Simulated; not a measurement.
## YN under changes of volume

One of the cells (18.567 Å³/atom); the others are scaled copies at fixed shape and fractional positions:

```xyz
2
Lattice="0.0000 2.6480 2.6480 2.6480 0.0000 2.6480 2.6480 2.6480 0.0000" Properties=species:S:1:pos:R:3 pbc="T T T"
Y     0.0000    0.0000    0.0000
N     1.3240    1.3240    1.3240
```

The cell comes from a database or a generator and needn't be the stable form of this composition.

```yaml
Program: an electronic-structure code
Functional: HSE06
Potentials_or_basis: built-in PAW
Cutoff: "420 eV (not typed: the program's choice for these potentials)"
k_mesh: 6 × 6 × 6
Occupations: fermi-dirac, width 0.05 eV
Spin: no spin polarisation
```

```csv
volume (Å³/atom),energy over the lowest point (meV/atom),pressure (GPa),gap on the mesh (eV)
17.453,9.80,4.9,3.19
17.825,1.88,2.1,3.13
18.196,0.00,-0.5,3.08
18.567,3.85,-2.8,3.02
18.939,12.72,-4.9,2.96
19.310,26.25,-6.7,2.90
19.681,?,?,?
```

Task: What does the run at 19.681 Å³/atom give?

Result: Energy over the lowest point 43.90 meV/atom; pressure -8.5 GPa; gap on the mesh 2.85 eV.

Worked out: A Birch-Murnaghan fit of order 3 (a polynomial in V^(-2/3)) to the other rows has its minimum at 18.13 Å³/atom with B0 = V·E''(V) = 120 GPa and B' = 3.5. It gives 44.02 meV/atom at 19.681 Å³/atom, against the run's 43.90, and -dE/dV = -8.5 GPa, against -8.5. A straight line through the other rows of the gap, of slope -2.85 eV per unit of ln V, extrapolates to 2.85 eV, against the run's 2.85.

Energies are extrapolated to zero smearing.

Caveats: the PAW data sets come from PBE, with cores solved anew for the run's functional, which leaves a small shift of forces and pressure; the thresholds are loose for stress.

A mesh can miss the band edges. Spin-orbit coupling on Y is left out.

Run times: 7 timed runs behind this (HSE06 single point; inputs of 2 atoms) needed 8.9 to 16 s of wall time each (median 9.8 s), on one NVIDIA H100 GPU, with 2 threads of AMD EPYC 7R13 (Zen 3). The hosts were shared, so the times are rough. The program was a development build.
